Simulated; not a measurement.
# Cs2NaYF6: single run

Input:

```yaml
crystal:
  lattice:
    - [0.0, 4.522803, 4.522803]
    - [4.522803, 0.0, 4.522803]
    - [4.522803, 4.522803, 0.0]
  atoms:
    - { symbol: F, position: [0.75, 0.25, 0.25] }
    - { symbol: F, position: [0.25, 0.75, 0.25] }
    - { symbol: F, position: [0.25, 0.75, 0.75] }
    - { symbol: F, position: [0.75, 0.25, 0.75] }
    - { symbol: F, position: [0.25, 0.25, 0.75] }
    - { symbol: F, position: [0.75, 0.75, 0.25] }
    - { symbol: "Y", position: [0.0, 0.0, 0.0] }
    - { symbol: Cs, position: [0.25, 0.25, 0.25] }
    - { symbol: Cs, position: [0.75, 0.75, 0.75] }
    - { symbol: Na, position: [0.5, 0.5, 0.5] }
  symmetry: { tolerance: 0.0003 }
kpoints:
  mp_grid: { grid: [0, 4, 4], shift: [0, 0, 0] }
magnetization:
  spin_polarized: false
scf:
  occupations: { method: fermi_dirac }
  max_iter: 60
hamiltonian:
  pseudopotentials: { kind: paw }
  xc: pbe
basis:
  ecutwfc: 420
output:
  forces: true
  stress: true
  eigenvalues: true
```

Run with:

```bash
dft run input.yaml --threads 1 --pin off --max-ram 2560MiB --backend cpu --events-out ev --progress --plain --runs-dir out
```

Origin of the cell: a database entry, scaled a little.

Output:

```
Error: invalid value for `kpoints.mp_grid.grid`: each dimension must be in 1..=255
```

**Question.** What is wrong with this input?

**Answer.** It holds a mesh with a zero: `kpoints.mp_grid.grid` typed as [0, 4, 4]. The program refused the input.

The run behind this (10 atoms in its input) lasted 0.07 s of wall time on one thread of Arm Neoverse V2. The host was shared, so the time is rough. The program was a development build.
